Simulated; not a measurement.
SrCo2As2:

```
Sr As Co
1.0
    -1.99076    1.99076    5.72436
     1.99076   -1.99076    5.72436
     1.99076    1.99076   -5.72436
Sr As Co
1 2 2
Direct
  0.00000 0.00000 0.00000
  0.64865 0.64865 0.00000
  0.35135 0.35135 0.00000
  0.25000 0.75000 0.50000
  0.75000 0.25000 0.50000
```

The cell is a database's computed one.

Base run:

| Quantity | Value |
| --- | --- |
| Program | unnamed code |
| Functional | PBE |
| Potentials or basis | built-in PAW |
| Cutoff | 420 eV (not typed: the program's choice for these potentials) |
| k mesh | 8 × 8 × 8 |
| Occupations | fermi-dirac, width 0.05 eV |
| Spin | collinear spin, ferromagnetic start |
| Starting moments | [0.0, 0.0, 0.0, 0.5, 0.5] μB |
| Fixed moment | 1 μB |

Its results: pressure 2.1 GPa; site moments Sr +0.00; As -0.00; Co +0.51 μB; largest force 0.570 eV/Å.

After a change of settings the same cell gave: pressure 6.6 GPa; site moments Sr +0.11; As +0.10; Co +1.53 μB; largest force 1.276 eV/Å. Which change was it?
A. fixed moment from 1 μB to 8 μB; moments at the start from [0.0, 0.0, 0.0, 0.5, 0.5] to [0.0, 0.0, 0.0, 4.0, 4.0]
B. fixed moment from 1 μB to 5 μB; moments at the start from [0.0, 0.0, 0.0, 0.5, 0.5] to [0.0, 0.0, 0.0, 2.5, 2.5]
C. fixed moment from 1 μB to 3 μB; moments at the start from [0.0, 0.0, 0.0, 0.5, 0.5] to [0.0, 0.0, 0.0, 1.5, 1.5]
D. fixed moment from 1 μB to 4 μB; moments at the start from [0.0, 0.0, 0.0, 0.5, 0.5] to [0.0, 0.0, 0.0, 2.0, 2.0]

D.

Caveats: the total moment is fixed, so each spin has its own Fermi level; the thresholds are loose for stress; forces of over 1 eV/Å show positions far from the minimum, so gaps and moduli don't describe the material at rest (some runs).

Time and hardware: 7 timed runs behind this (PBE single point; inputs of 5 atoms) took 22 to 35 s of wall time each (median 31 s), on 2 threads of Arm Neoverse V2. Launch command: `dft run input.yaml --threads 2 --pin off --max-ram 5632MiB --backend cpu --events-out ev --progress --plain --runs-dir out`. The hosts were shared, and the program was a development build.
